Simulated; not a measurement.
BeNi: the effect of functional

Crystal: BeNi.

```
CELL_PARAMETERS angstrom
2.58700 0.00000 0.00000
0.00000 2.58700 0.00000
0.00000 0.00000 2.58700
ATOMIC_POSITIONS crystal
Ni 0.50000 0.50000 0.50000
Be 0.00000 0.00000 0.00000
```

The cell comes from a database or a generator and needn't be the stable form of this composition.

Alike in all runs:

- Program: an electronic-structure code
- Task: band structure
- Potentials or basis: all-electron LAPW, scalar-relativistic
- Basis error allowed: 0.001 eV/atom
- k mesh: 10 × 10 × 10
- Occupations: fermi-dirac, width 0.05 eV
- Spin: collinear spin, ferromagnetic start
- Starting moments: [1.0, 0.0] μB

Task: One run gave: pressure -0.7 GPa; moment 0.00 μB. Which functional did it use?
A. r2SCAN
B. LDA
C. PBEsol

Result: C.

| functional | cutoff | pressure (GPa) | moment (μB) |
| --- | --- | --- | --- |
| PBEsol | 283 eV (chosen from the basis error) | -0.7 | 0.00 |
| LDA | 284 eV (chosen from the basis error) | -7.4 | 0.00 |
| r2SCAN | 283 eV (chosen from the basis error) | 0.6 | 0.11 |

Caveats: the starting moments weren't kept (some runs).

Wall time of the runs with 2 atoms in the input: LDA band structure, 11 s; PBEsol band structure, 13 s; r2SCAN band structure, 18 s. They ran on 2 threads of AMD EPYC 7R43 (Zen 3). Each time covers all that its run computed. The hosts were shared with other jobs. The program was a development build.
